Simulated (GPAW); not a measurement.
# ZnO (zincite) (P6_3mc) in GPAW: notebook, part 2 of 2

GPAW 26.7.0. Earlier steps stand in the parts before.

### Step 3. Relaxation of cell and atoms, PBEsol+D4

run.py reads:

```python
from ase.calculators.mixing import SumCalculator
from ase.filters import FrechetCellFilter
from ase.io import read, write
from ase.optimize import FIRE
from dftd4.ase import DFTD4
from gpaw import GPAW, PW, setup_paths

setup_paths.insert(0, '.')

atoms = read('ZnO.cif')

calc = GPAW(mode=PW(800),
            xc='PBEsol',
            kpts={'size': (6, 6, 3), 'gamma': True},
            occupations={'name': 'fermi-dirac', 'width': 0.05},
            nbands=31,
            convergence={'density': 1e-05, 'energy': 1e-05},
            maxiter=150,
            txt='gpaw.txt')
atoms.calc = SumCalculator([calc, DFTD4(method='pbesol')])
opt = FIRE(FrechetCellFilter(atoms), trajectory='relax.traj', logfile='-')
done = opt.run(fmax=0.01, steps=40)
calc.write('gs.gpw')
write('result.traj', atoms)
print('Converged:', done)
print('Cell:', atoms.cell.cellpar().round(4))
print('Volume:', round(atoms.get_volume(), 4))
print(atoms.get_scaled_positions().round(5))
```

ZnO.cif reads:

```cif
data_ZnO
_cell_length_a 3.24930800
_cell_length_b 3.24930800
_cell_length_c 5.20570900
_cell_angle_alpha 90.00000000
_cell_angle_beta 90.00000000
_cell_angle_gamma 120.00000000
_space_group_name_H-M_alt 'P1'
_space_group_name_Hall 'P 1'
_space_group_IT_number 1
loop_
_space_group_symop_operation_xyz
'x,y,z'
loop_
_atom_site_label
_atom_site_type_symbol
_atom_site_symmetry_multiplicity
_atom_site_Wyckoff_symbol
_atom_site_fract_x
_atom_site_fract_y
_atom_site_fract_z
_atom_site_occupancy
Zn1 Zn 1 a 0.6666666667 0.3333333333 0.0000000000 1
Zn2 Zn 1 a 0.3333333333 0.6666666667 0.5000000000 1
O1 O 1 a 0.3333333333 0.6666666667 0.8790100000 1
O2 O 1 a 0.6666666667 0.3333333333 0.3790100000 1
```

Potentials or basis: PAW data sets generated in the run's folder for this functional, pw.

The run is started by

```sh
> gpaw-setup -f PBEsol O Zn
> OMP_NUM_THREADS=1 python run.py
```

gpaw.txt:

```text
__  _  _
 | _ |_)|_||  |
 |__||  | ||/\| - 26.7.0

Input parameters:
  mode=PW(ecut=800.0),
  convergence={'density': 1e-05, 'energy': 1e-05},
  kpts=MonkhorstPack(size=(6, 6, 3), gamma=True),
  maxiter=150,
  nbands=31,
  occupations=Occupations(name='fermi-dirac', width=0.05),
  xc=XC(name='PBEsol')

Diagonalizing LCAO Hamiltonian
Converting LCAO to pw mode

        O

        Zn

           O

           Zn

Atoms  # Å, Bohr magnetons
|   | symbol |         x |        y |        z |    initial magnetic moments |
|---|--------|-----------|----------|----------|-----------------------------|
| 0 |     Zn |  1.624654 | 0.937994 | 0.000000 | ( 0.0000,  0.0000,  0.0000) |
| 1 |     Zn | -0.000000 | 1.875989 | 2.602854 | ( 0.0000,  0.0000,  0.0000) |
| 2 |      O | -0.000000 | 1.875989 | 4.575870 | ( 0.0000,  0.0000,  0.0000) |
| 3 |      O |  1.624654 | 0.937994 | 1.973016 | ( 0.0000,  0.0000,  0.0000) |

Unit cell  # Å
| periodic |         x |        y |        z |  lengths |     angles |
|----------|-----------|----------|----------|----------|------------|
|      yes |  3.249308 | 0.000000 | 0.000000 | 3.249308 |  90.000000 |
|      yes | -1.624654 | 2.813983 | 0.000000 | 3.249308 |  90.000000 |
|      yes |  0.000000 | 0.000000 | 5.205709 | 5.205709 | 120.000000 |

Number of symmetries: 6
Symmetry operations  # r_c * U_cc + t_c -> r_c
|   | kind |            matrix            |
|---|------|------------------------------|
| 0 |  σ   |  1, 1, 0,  0,-1, 0,  0, 0, 1 |
| 1 |  E   |  1, 0, 0,  0, 1, 0,  0, 0, 1 |
| 2 |  C3  |  0, 1, 0, -1,-1, 0,  0, 0, 1 |
| 3 |  σ   |  0,-1, 0, -1, 0, 0,  0, 0, 1 |
| 4 |  σ   | -1, 0, 0,  1, 1, 0,  0, 0, 1 |
| 5 |  C3  | -1,-1, 0,  1, 0, 0,  0, 0, 1 |

BZ-sampling:
  Number of BZ points: 108
  Number of IBZ points: 17

  Monkhorst-Pack size: [6, 6, 3]
  Monkhorst-Pack shift: [0.08333333333333333, 0.08333333333333333, 0.0]
[... 220 lines left out ...]
Unit cell  # Å
| periodic |         x |         y |         z |  lengths |     angles |
|----------|-----------|-----------|-----------|----------|------------|
|      yes |  3.246904 | -0.000000 | -0.000000 | 3.246904 |  90.000000 |
|      yes | -1.623452 |  2.811902 | -0.000000 | 3.246904 |  90.000000 |
|      yes | -0.000000 | -0.000000 |  5.203418 | 5.203418 | 120.000000 |

Number of symmetries: 6
Symmetry operations  # r_c * U_cc + t_c -> r_c
|   | kind |            matrix            |
|---|------|------------------------------|
| 0 |  σ   |  1, 1, 0,  0,-1, 0,  0, 0, 1 |
| 1 |  E   |  1, 0, 0,  0, 1, 0,  0, 0, 1 |
| 2 |  C3  |  0, 1, 0, -1,-1, 0,  0, 0, 1 |
| 3 |  σ   |  0,-1, 0, -1, 0, 0,  0, 0, 1 |
| 4 |  σ   | -1, 0, 0,  1, 1, 0,  0, 0, 1 |
| 5 |  C3  | -1,-1, 0,  1, 0, 0,  0, 0, 1 |

BZ-sampling:
  Number of BZ points: 108
  Number of IBZ points: 17

  Monkhorst-Pack size: [6, 6, 3]
  Monkhorst-Pack shift: [0.08333333333333333, 0.08333333333333333, 0.0]
[... 190 lines left out ...]
Forces  # eV/Ang
|        x |        y |        z |
|----------|----------|----------|
|  0.00000 |  0.00000 | -0.05331 |  # Zn   0
|  0.00000 |  0.00000 | -0.05344 |  # Zn   1
|  0.00000 | -0.00000 |  0.05234 |  # O    2
| -0.00000 |  0.00000 |  0.05241 |  # O    3

Diagonalizing LCAO Hamiltonian
Converting LCAO to pw mode

        O

        Zn

           O

           Zn

Atoms  # Å, Bohr magnetons
|   | symbol |         x |        y |         z |    initial magnetic moments |
|---|--------|-----------|----------|-----------|-----------------------------|
| 0 |     Zn |  1.621146 | 0.935969 | -0.001807 | ( 0.0000,  0.0000,  0.0000) |
| 1 |     Zn | -0.000000 | 1.871939 |  2.597674 | ( 0.0000,  0.0000,  0.0000) |
| 2 |      O | -0.000000 | 1.871939 |  4.571747 | ( 0.0000,  0.0000,  0.0000) |
| 3 |      O |  1.621146 | 0.935969 |  1.972263 | ( 0.0000,  0.0000,  0.0000) |
[... 233 lines left out ...]
Atoms  # Å, Bohr magnetons
|   | symbol |        x |        y |         z |    initial magnetic moments |
|---|--------|----------|----------|-----------|-----------------------------|
| 0 |     Zn | 1.617926 | 0.934110 | -0.003283 | ( 0.0000,  0.0000,  0.0000) |
| 1 |     Zn | 0.000000 | 1.868220 |  2.593027 | ( 0.0000,  0.0000,  0.0000) |
| 2 |      O | 0.000000 | 1.868220 |  4.567646 | ( 0.0000,  0.0000,  0.0000) |
| 3 |      O | 1.617926 | 0.934110 |  1.971331 | ( 0.0000,  0.0000,  0.0000) |

Unit cell  # Å
| periodic |         x |        y |         z |  lengths |     angles |
|----------|-----------|----------|-----------|----------|------------|
|      yes |  3.235853 | 0.000000 | -0.000000 | 3.235853 |  90.000000 |
|      yes | -1.617926 | 2.802331 |  0.000000 | 3.235853 |  90.000000 |
|      yes | -0.000000 | 0.000000 |  5.192638 | 5.192638 | 119.999999 |

Number of symmetries: 2
Symmetry operations  # r_c * U_cc + t_c -> r_c
|   | kind |            matrix            |
|---|------|------------------------------|
| 0 |  E   |  1, 0, 0,  0, 1, 0,  0, 0, 1 |
| 1 |  σ   |  0,-1, 0, -1, 0, 0,  0, 0, 1 |
[... 3959 lines left out ...]
Gap: 0.719 eV
Transition (v -> c):
  (s=0, k=0, n=17, [0.00, 0.00, 0.00]) -> (s=0, k=0, n=18, [0.00, 0.00, 0.00])
No difference between direct/indirect transitions

Stress tensor  # eV/Ang^3
|         x |         y |         z |
|-----------|-----------|-----------|
| -0.011731 |  0.000002 |  0.000000 |
|  0.000002 | -0.011729 | -0.000000 |
|  0.000000 | -0.0000
[... cut ...]
 |                                            |            |
|  33 | (  0.50000000,   0.50000000,   0.33333333) | 0.01851852 |

Plane wave coefficients: 2430
Cutoff: 800.0 eV

Spin-components: 1 (collinear spins)
Bands:           31
Projectors:      22
Spin-degeneracy: 2
Datatype:        complex128
[... 1579 lines left out ...]
Forces  # eV/Ang
|        x |        y |        z |
|----------|----------|----------|
| -0.00001 |  0.00000 |  0.00672 |  # Zn   0
|  0.00001 | -0.00000 |  0.00672 |  # Zn   1
|  0.00001 | -0.00000 | -0.00665 |  # O    2
| -0.00001 |  0.00000 | -0.00664 |  # O    3

# Writing to gs.gpw (mode='')
```

stdout:

```text
Step          Energy          fmax
FIRE:    0      -20.594074        0.296021
FIRE:    1      -20.596145        0.272355
FIRE:    2      -20.599582        0.226418
FIRE:    3      -20.603290        0.161648
FIRE:    4      -20.605911        0.083460
FIRE:    5      -20.606688        0.038487
[... 20 lines left out ...]
FIRE:   26      -20.607220        0.010541
FIRE:   27      -20.607223        0.008831
Converged: True
Cell: [  3.2184   3.2184   5.1782  90.      90.     120.    ]
Volume: 46.4519
[[0.66667 0.33333 0.9995 ]
 [0.33333 0.66667 0.49949]
 [0.33333 0.66667 0.87951]
 [0.66667 0.33333 0.37951]]
```

What came out:

* Free energy: -20.6072 eV
* Relaxed volume: 11.61 Å³/atom
* Relaxed cell: a = 3.218 Å, b = 3.218 Å, c = 5.178 Å, α = 90.00°, β = 90.00°, γ = 120.00°
* Space group after relaxing (to 0.05 Å): P6_3mc (No. 186)
* Energy gained by relaxing: 3.3 meV/atom
* Ionic steps: 28
* Pressure after relaxing: 0.0 GPa
* Largest force after relaxing: 0.006 eV/Å
* Band gap on the k mesh: 0.72 eV, direct
* Dispersion energy per atom: -0.139 eV

Forces in eV/Å, atoms in the order of the input:
```
Zn   0.000  0.000  0.006
Zn   0.000  0.000  0.006
O    0.000  0.000 -0.006
O    0.000  0.000 -0.006
```

Step by step:
| step | energy change (eV) | largest force (eV/Å) | pressure (GPa) | volume (Å³) |
| --- | --- | --- | --- | --- |
| 1 | 0.0000 | 0.0640 | -3.45 | 47.60 |
| 2 | -0.0021 | 0.0540 | -3.19 | 47.51 |
| 3 | -0.0055 | 0.0343 | -2.69 | 47.33 |
| 4 | -0.0092 | 0.0093 | -1.97 | 47.09 |
| 5 | -0.0118 | 0.0180 | -1.07 | 46.79 |
| 6 | -0.0126 | 0.0387 | -0.06 | 46.47 |
| 7 | -0.0126 | 0.0372 | -0.06 | 46.47 |
| 8 | -0.0127 | 0.0346 | -0.05 | 46.47 |
| 9 | -0.0127 | 0.0308 | -0.05 | 46.47 |
| 10 | -0.0127 | 0.0259 | -0.05 | 46.47 |
| 11 | -0.0128 | 0.0203 | -0.04 | 46.46 |
| 12 | -0.0128 | 0.0140 | -0.04 | 46.46 |
| 13 | -0.0128 | 0.0076 | -0.03 | 46.46 |
| 14 | -0.0128 | 0.0005 | -0.02 | 46.46 |
| 15 | -0.0128 | 0.0070 | -0.01 | 46.45 |
| 16 | -0.0128 | 0.0060 | -0.01 | 46.45 |
| 17 | -0.0131 | 0.0057 | -0.01 | 46.45 |
| 18 | -0.0131 | 0.0052 | -0.01 | 46.45 |
| 19 | -0.0131 | 0.0047 | -0.01 | 46.45 |
| 20 | -0.0131 | 0.0040 | -0.01 | 46.45 |
| 21 | -0.0131 | 0.0032 | 0.00 | 46.45 |
| 22 | -0.0131 | 0.0023 | 0.00 | 46.45 |
| 23 | -0.0131 | 0.0013 | 0.00 | 46.45 |
| 24 | -0.0131 | 0.0001 | 0.00 | 46.45 |
| 25 | -0.0131 | 0.0014 | 0.00 | 46.45 |
| 26 | -0.0131 | 0.0029 | 0.00 | 46.45 |
| 27 | -0.0131 | 0.0044 | 0.00 | 46.45 |
| 28 | -0.0131 | 0.0058 | 0.00 | 46.45 |

Final structure:
```xyz
4
Lattice="3.2184 0.0000 0.0000 -1.6092 2.7873 0.0000 0.0000 0.0000 5.1782" Properties=species:S:1:pos:R:3 pbc="T T T"
Zn    1.6092    0.9291   -0.0026
Zn    0.0000    1.8582    2.5865
O     0.0000    1.8582    4.5543
O     1.6092    0.9291    1.9652
```

Levels at points of the mesh, in eV from the valence-band top:
```
           k point  band 16  band 17  band 18  band 19  band 20  band 21
(0.00, 0.00, 0.00)    -0.10     0.00     0.00     0.72     5.20     8.17
(0.50, 0.00, 0.00)    -2.37    -1.34    -0.88     5.79     6.74     7.47
(0.50, 0.50, 0.00)    -2.37    -1.34    -0.88     5.79     6.74     7.47
```

Caveat: the k mesh is coarse; the real-space grid changes only in steps as the cell moves.
